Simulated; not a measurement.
## TaF₅: which input changes reach the field gradients?

Cell: a COD entry, its atoms then relaxed with PBE in this cell.

Space group C2/m (No. 12); a = 9.5462, b = 14.3678, c = 5.0174 Å, β = 97.09°.

| site | Wyckoff | site symmetry | x | y | z |
| --- | --- | --- | --- | --- | --- |
| Ta1 | 4i | m | 0.2619 | 0.0000 | 0.2398 |
| Ta3 | 4h | 2 | 0.5000 | 0.7045 | 0.5000 |
| F5 | 4i | m | 0.3448 | 0.0000 | 0.6009 |
| F7 | 4i | m | 0.1306 | 0.0000 | 0.9306 |
| F9 | 8j | 1 | 0.6200 | 0.7896 | 0.3710 |
| F13 | 8j | 1 | 0.1227 | 0.0961 | 0.3780 |
| F17 | 8j | 1 | 0.3707 | 0.0969 | 0.1390 |
| F21 | 8j | 1 | 0.6109 | 0.6869 | 0.8322 |

One atom of each set is listed; the run and its k-mesh use a cell of 24 atoms with edges of 8.63, 8.63, 5.02 Å.

Reference run. Method: Kohn–Sham DFT, PBE, plane waves and PAW, scalar-relativistic, 420 eV cutoff, Γ-centred 3×3×4 k-points, Fermi–Dirac smearing 0.02 eV.

It gives V_zz (10²¹ V/m²) Ta3 -34.3 (η 0.20), F13 11.54 (η 0.28), among others. Each of these runs changes the input as listed (caps on SCF iterations aside):

A. hamiltonian.dispersion: not typed → d3bj
B. basis.ecutwfc: not typed → 50 eV

Task: Which of these changes matter for the gradients?

Result: 

```json
{"run": "A", "Ta3 V_zz (η)": "-34.3 (0.20)", "F13 V_zz (η)": "11.54 (0.28)", "largest change of a gradient tensor, all atoms": "0.00", "note": "converged"}
{"run": "B", "Ta3 V_zz (η)": "16.09 (0.24)", "F13 V_zz (η)": "0.77 (0.53)", "largest change of a gradient tensor, all atoms": "50", "note": "converged; cutoff below the recommended one; no gap left"}
```

Run B moves them most, on Ta3 (V_zz from -34.3 to 16.09). Run B holds a cutoff far too low, so its numbers aren't properties of the crystal.

On the reference run: Without spin–orbit coupling the gradients at and beside Ta can be off by some per cent, at some sites by more. With these PAW files V_zz is typically within 2 to 3 % of all-electron values, but misses above 10 % occur on Ta.

Cost: 3 timed runs behind this (inputs of 24 atoms) took 8.9 s to 2.7 min of wall time each, on one thread of Arm Neoverse V1. Launch command: `dft run input.yaml --threads 1 --pin off --max-ram 3072MiB --backend cpu --events-out ev --progress --plain --runs-dir out`. The hosts were shared, and the program was a development build.
